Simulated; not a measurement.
Molecular dynamics on a 1×2×2 supercell (24 atoms) of Cu2O (Pn-3m), relaxed with r2SCAN. Forces come from PBEsol in a PAW code: a Langevin thermostat at fixed volume, 200 K, steps of 2 fs. Computed, non-magnetic; the trajectory is short and the cell small, so nothing here is a converged average.

```yaml
crystal:
  lattice:
    - [4.2460804635, 0.0, 0.0]
    - [0.0, 8.4921609271, 0.0]
    - [0.0, 0.0, 8.4921609271]
  atoms:
    - { symbol: Cu, position: [0.25, 0.125, 0.125] }
    - { symbol: Cu, position: [0.25, 0.375, 0.375] }
    - { symbol: Cu, position: [0.75, 0.375, 0.125] }
    - { symbol: Cu, position: [0.75, 0.125, 0.375] }
    - { symbol: O, position: [0.0, 0.0, 0.0] }
    - { symbol: O, position: [0.5, 0.25, 0.25] }
    - { symbol: Cu, position: [0.25, 0.125, 0.625] }
    - { symbol: Cu, position: [0.25, 0.375, 0.875] }
    - { symbol: Cu, position: [0.75, 0.375, 0.625] }
    - { symbol: Cu, position: [0.75, 0.125, 0.875] }
    - { symbol: O, position: [0.0, 0.0, 0.5] }
    - { symbol: O, position: [0.5, 0.25, 0.75] }
    - { symbol: Cu, position: [0.25, 0.625, 0.125] }
    - { symbol: Cu, position: [0.25, 0.875, 0.375] }
    - { symbol: Cu, position: [0.75, 0.875, 0.125] }
    - { symbol: Cu, position: [0.75, 0.625, 0.375] }
    - { symbol: O, position: [0.0, 0.5, 0.0] }
    - { symbol: O, position: [0.5, 0.75, 0.25] }
    - { symbol: Cu, position: [0.25, 0.625, 0.625] }
    - { symbol: Cu, position: [0.25, 0.875, 0.875] }
    - { symbol: Cu, position: [0.75, 0.875, 0.625] }
    - { symbol: Cu, position: [0.75, 0.625, 0.875] }
    - { symbol: O, position: [0.0, 0.5, 0.5] }
    - { symbol: O, position: [0.5, 0.75, 0.75] }
kpoints:
  mp_grid: { grid: [4, 2, 2] }
hamiltonian:
  xc: pbesol
scf:
  occupations: { method: fermi_dirac, width: 0.02 }
md:
  ensemble: nvt_langevin
  temperature: 200
  timestep: 2.0
  n_steps: 40
  initial_velocities: maxwell_boltzmann
  seed: 2275
```

Run as `dft run input.yaml --threads 4 --pin off --max-ram 5529MiB --backend cpu --events-out ev --progress --plain --runs-dir out`. It ended after 7.6 min on 4 threads of Intel(R) Xeon(R) Platinum 8259CL CPU @ 2.50GHz (Skylake/Cascade Lake), with other jobs on the host, load about 0.1 per core; peak host memory 2.2 GiB.

```tsv
step	t (fs)	T (K)	free energy F from step 0 (meV/atom)	kinetic energy (meV/atom)	largest force (eV/Å)
0	0	192	0.0	24.8	0.00
1	2	193	0.3	25.0	0.25
2	4	200	1.1	25.9	0.50
3	6	195	2.3	25.2	0.72
4	8	166	3.6	21.5	0.90
5	10	164	4.8	21.2	1.01
6	12	167	5.9	21.6	1.06
7	14	145	6.7	18.7	1.04
8	16	136	7.2	17.5	1.04
9	18	137	7.5	17.7	1.04
10	20	144	7.8	18.6	0.98
11	22	141	8.1	18.2	0.99
12	24	140	8.3	18.1	1.07
13	26	146	8.6	18.8	1.16
14	28	155	9.1	20.0	1.24
15	30	142	9.7	18.3	1.29
16	32	134	10.5	17.3	1.29
17	34	128	11.3	16.6	1.47
18	36	127	12.0	16.5	1.57
19	38	119	12.7	15.4	1.61
20	40	120	13.3	15.5	1.58
21	42	117	13.6	15.1	1.49
22	44	111	13.6	14.3	1.33
23	46	122	13.5	15.8	1.12
24	48	138	13.5	17.8	1.01
25	50	136	13.8	17.6	1.08
26	52	143	14.3	18.5	1.12
27	54	133	15.1	17.2	1.19
28	56	114	16.1	14.7	1.27
29	58	108	17.1	14.0	1.30
30	60	100	18.0	12.9	1.35
```

The temperature goes from 192 K to 100 K in 60 fs. The thermostat hasn't had time to restore it. The atoms start on their lattice sites with kinetic energy alone, so much of it first passes into potential energy. By the last step the atoms have moved 0.11 Å in the root mean square, the drift of the whole cell taken out, 0.18 Å at most. The job's limit cut the run after 30 of 40 steps.

Positions (Å) and forces (eV/Å) at step 30:
```
Cu   1.052   1.209   0.989     0.098  -0.199   0.236
Cu   0.991   3.183   3.163    -0.626   0.795   0.887
Cu   3.121   3.212   0.992     0.079  -0.229   0.339
Cu   3.133   1.098   3.328     0.027   0.008  -0.299
O   -0.002   0.005  -0.025     0.341   0.066   0.543
O    2.135   2.183   2.217     0.065  -0.422  -1.111
Cu   1.095   0.999   5.256     0.044   0.099   0.171
Cu   1.163   3.179   7.403     0.126  -0.337  -0.102
Cu   3.236   3.238   5.387    -0.376  -0.453   0.138
Cu   3.311   1.043   7.317    -0.439   0.215  -0.032
O   -0.019  -0.061   4.247     0.197   0.335  -0.232
O    2.147   2.077   6.332     0.353  -0.101  -0.270
Cu   0.937   5.348   1.004     0.643   0.310   0.556
Cu   1.106   7.393   3.245     0.246  -0.283  -0.471
Cu   3.152   7.409   1.011     0.147   0.082  -0.045
Cu   3.226   5.286   3.235    -0.572   0.614  -0.648
O    0.056   4.176  -0.073    -0.390  -0.137   0.551
O    2.125   6.330   2.088    -0.164  -0.219   0.362
Cu   1.142   5.203   5.447    -0.018   0.162  -0.170
Cu   0.993   7.358   7.423     0.252  -0.036  -0.002
Cu   3.122   7.398   5.231    -0.307  -0.340   0.518
Cu   3.311   5.268   7.382    -0.450   0.373  -0.250
O    0.016   4.317   4.363     0.388  -0.805  -0.942
O    2.158   6.331   6.408     0.335   0.503   0.273
```
